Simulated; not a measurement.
Input and command of a calculation (plane waves; scalar-relativistic PAW potentials unless the input names others):

```yaml
crystal:
  lattice:
    - [-1.5433355255, 1.5433355255, 1.5433355255]
    - [1.5433355255, -1.5433355255, 1.5433355255]
    - [1.5433355255, 1.5433355255, -1.5433355255]
  atoms:
    - { symbol: Ir, position: [0.0, 0.0, 0.0] }
basis:
  ecutwfc: 500
kpoints:
  mp_grid: { grid: [18, 18, 18] }
hamiltonian:
  xc: r2scan
scf:
  occupations: { method: gaussian, width: 1.0 }
  max_iter: 60
output:
  forces: true
  eigenvalues: true
  stress: true
relax:
  adjacent_minimum: "off"
  f_tol: 0.01
  max_steps: 60
  cell: { stress_tol: 0.1 }
```

```bash
dft run input.yaml --threads 1 --pin off --max-ram 2560MiB --backend cpu --events-out ev --progress --plain --runs-dir out
```

Abridged log:
```
Basis set: ecut = 500 eV, 369 PW (Γ), exchange–correlation on 80×80×80 points (64 copies of the dense FFT grid, shifted against one another)
Bands: 14, of which v1, the nominal top of the filled ones, is band 9 counted from 1 (8 counted from 0)
Symmetry: 48 space group operations
k-points: 195 of 5832
SCF iter   1: F=—  HF=-11948.429393 eV  |F-HF|=—  |Δ(HF+E_count)|=         —  Δρ=1.38e-2  dr2=1.66e-2  dr2_τ=3.45e-2  ethr=1.77e-3  ⟨swp⟩=5.0  Hψ=13247  notcnv=0
SCF iter   2: F=—  HF=-11948.449920 eV  |F-HF|=—  |Δ(HF+E_count)|=   2.05e-2  Δρ=5.32e-3  dr2=9.54e-4  dr2_τ=8.70e-4  ethr=9.75e-5  ⟨swp⟩=2.6  Hψ=5413  notcnv=0
SCF iter   3: F=—  HF=-11948.450544 eV  |F-HF|=—  |Δ(HF+E_count)|=   6.23e-4  Δρ=2.12e-3  dr2=1.48e-4  dr2_τ=2.63e-5  ethr=5.61e-6  ⟨swp⟩=2.0  Hψ=3224  notcnv=0
SCF iter   4: F=—  HF=-11948.450680 eV  |F-HF|=—  |Δ(HF+E_count)|=   1.36e-4  Δρ=1.80e-4  dr2=3.17e-6  dr2_τ=2.89e-7  ethr=8.73e-7  ⟨swp⟩=2.1  Hψ=3566  notcnv=0
SCF iter   5: F=—  HF=-11948.450683 eV  |F-HF|=—  |Δ(HF+E_count)|=   2.63e-6  Δρ=9.10e-5  dr2=1.19e-6  dr2_τ=1.58e-7  ethr=1.86e-8  ⟨swp⟩=2.0  Hψ=4244  notcnv=0
SCF iter   6: F=—  HF=-11948.450682 eV  |F-HF|=—  |Δ(HF+E_count)|=   3.35e-7  Δρ=2.93e-5  dr2=1.25e-7  dr2_τ=3.63e-9  ethr=7.03e-9  ⟨swp⟩=2.4  Hψ=3608  notcnv=0
SCF iter   7: F=-11948.450682 eV  HF=-11948.450682 eV  |F-HF|=2.49e-9  |Δ(HF+E_count)|=   3.53e-8  Δρ=5.16e-6  dr2=3.78e-9  dr2_τ=1.47e-10  ethr=5.88e-10  ⟨swp⟩=5.2  Hψ=8667  notcnv=0
SCF 1 converged in 7 iterations: F = -11948.450682 eV  dr2 = 3.78e-9
relax step   1: F+E_penalty+E_count = -11948.45068244 eV  Δ(F+E_penalty+E_count) = +0.000e0 eV  max|allowed force component| = 0.000e0 eV/Å  Δτ_max = 0.0000 Å  P = +5.354 GPa  Ω = 14.704 Å³  (7 SCF iters, dr2 threshold 1.00e-7 eV, accepted)
Crystal: 1 atom, lattice volume = 15.390 Å³
Basis set: ecut = 500 eV, 381 PW (Γ), exchange–correlation on 80×80×80 points (64 copies of the dense FFT grid, shifted against one another)
Initial density: handed on by an earlier stage of this run
Initial wavefunctions: those handed on with the density
SCF iter   1: F=—  HF=-11948.369207 eV  |F-HF|=—  |Δ(HF+E_count)|=         —  Δρ=3.94e-3  dr2=2.46e-3  dr2_τ=7.32e-2  ethr=1.17e-5  ⟨swp⟩=1.1  Hψ=16987  notcnv=0
   ...
SCF iter  10: F=-11948.454502 eV  HF=-11948.454502 eV  |F-HF|=3.64e-12  |Δ(HF+E_count)|=  3.64e-11  Δρ=2.61e-8  dr2=3.15e-14  dr2_τ=7.71e-14  ethr=1.00e-12  ⟨swp⟩=4.0  Hψ=8478  notcnv=0
SCF 3 converged in 10 iterations: F = -11948.454502 eV  dr2 = 3.15e-14
relax step   3: F+E_penalty+E_count = -11948.45450169 eV  Δ(F+E_penalty+E_count) = -3.819e-3 eV  max|allowed force component| = 0.000e0 eV/Å  Δτ_max = 0.0000 Å  P = -0.313 GPa  Ω = 14.965 Å³  energy of the carried Pulay correction = -1.997e-4 eV  (10 SCF iters, accepted)
Crystal: 1 atom, lattice volume = 14.950 Å³
SCF iter   1: F=—  HF=-11948.454495 eV  |F-HF|=—  |Δ(HF+E_count)|=         —  Δρ=6.81e-5  dr2=6.93e-7  dr2_τ=3.58e-5  ethr=4.26e-9  ⟨swp⟩=2.0  Hψ=16247  notcnv=0
SCF iter   2: F=—  HF=-11948.454528 eV  |F-HF|=—  |Δ(HF+E_count)|=   3.34e-5  Δρ=5.31e-5  dr2=3.98e-7  dr2_τ=1.48e-7  ethr=4.08e-9  ⟨swp⟩=2.0  Hψ=4442  notcnv=0
SCF iter   3: F=-11948.454528 eV  HF=-11948.454528 eV  |F-HF|=3.05e-8  |Δ(HF+E_count)|=   1.19e-7  Δρ=2.24e-5  dr2=6.23e-8  dr2_τ=9.26e-9  ethr=5.88e-10  ⟨swp⟩=2.6  Hψ=9180  notcnv=0
SCF 4 converged in 3 iterations: F = -11948.454528 eV  dr2 = 6.23e-8
relax step   4: F+E_penalty+E_count = -11948.45452795 eV  Δ(F+E_penalty+E_count) = -2.626e-5 eV  max|allowed force component| = 0.000e0 eV/Å  Δτ_max = 0.0000 Å  P = -0.001 GPa  Ω = 14.950 Å³  energy of the carried Pulay correction = -1.883e-4 eV  (3 SCF iters, dr2 threshold 1.00e-7 eV, accepted)
Initial wavefunctions: pseudopotential atomic-orbital guess (no wavefunctions were taken with the density)
SCF iter   1: F=—  HF=-11948.454709 eV  |F-HF|=—  |Δ(HF+E_count)|=         —  Δρ=1.47e-4  dr2=1.68e-7  dr2_τ=9.84e-7  ethr=1.67e-8  ⟨swp⟩=3.1  Hψ=20574  notcnv=0
SCF iter   2: F=—  HF=-11948.454719 eV  |F-HF|=—  |Δ(HF+E_count)|=   1.06e-5  Δρ=7.26e-5  dr2=3.04e-8  dr2_τ=2.31e-7  ethr=9.87e-10  ⟨swp⟩=2.1  Hψ=3783  notcnv=0
SCF iter   3: F=—  HF=-11948.454722 eV  |F-HF|=—  |Δ(HF+E_count)|=   3.12e-6  Δρ=1.14e-5  dr2=2.52e-9  dr2_τ=6.28e-9  ethr=1.79e-10  ⟨swp⟩=2.2  Hψ=3867  notcnv=0
SCF iter   4: F=-11948.454722 eV  HF=-11948.454722 eV  |F-HF|=3.22e-10  |Δ(HF+E_count)|=   6.96e-8  Δρ=1.03e-6  dr2=2.53e-11  dr2_τ=2.52e-11  ethr=1.00e-12  ⟨swp⟩=3.0  Hψ=10818  notcnv=0
SCF 5 converged in 4 iterations: F = -11948.454722 eV  dr2 = 2.53e-11
SCF converged after 4 iterations
Free energy (F): -11948.454722 eV
Harris-Foulkes:  -11948.454722 eV  (|F-HF|=3.22e-10)
Internal energy: -11947.728606 eV  (E = F + TS)
E sigma→0 (E₀):  -11948.091664 eV
Entropy (-TS):   -0.726117 eV (-726.117 meV/atom)
Fermi energy:    23.705109 eV
--- Forces (eV/Å), atoms counted from 1 ---
  atom   1  Ir     0.00000000     0.00000000     0.00000000
--- Stress (GPa, compression-positive) ---
        0.007845       0.000000       0.000000
        0.000000       0.007845       0.000000
        0.000000       0.000000       0.007845
  P = ⅓ Tr σ = 0.0078 GPa (0.078 kbar)
--- Relaxed structure (4 steps of the walk, 3 accepted, 1 SCFs on fresh bases) ---
  F+E_penalty+E_count = -11948.45472242 eV   max|allowed force component| = 0.000e0 eV/Å   (the final SCF, on the basis selected at the relaxed cell)
  cell:  # Å, volume = 14.9498 Å³
    - [-1.55188160, 1.55188160, 1.55188160]
    - [1.55188160, -1.55188160, 1.55188160]
    - [1.55188160, 1.55188160, -1.55188160]
  atoms:
    - { symbol: Ir, position: [0.0, 0.0, 0.0] }
```

Q: Find the fault.

A: The fault is a smearing of electronvolts (scf.occupations: {"method": "gaussian", "width": 0.1} → {"method": "gaussian", "width": 1.0}, the first being the value of the sound run). Setting it back cures it. The run converged all the same, with an energy at zero smearing 69.40 meV/atom below the reference's, a relaxed volume of 14.95 Å³/atom, pressure 0.01 GPa, largest force 0.000 eV/Å, no gap on the mesh, so convergence alone doesn't show that an input is right. A reference run from the same start on usual settings converged, and the end of its own relaxation has a relaxed volume of 14.72 Å³/atom, pressure 0.00 GPa, largest force 0.000 eV/Å, no gap on the mesh.

Time: 18 s on 1 thread of Intel(R) Xeon(R) 6975P-C (Granite Rapids), with other jobs on the host, peak memory 0.43 GiB.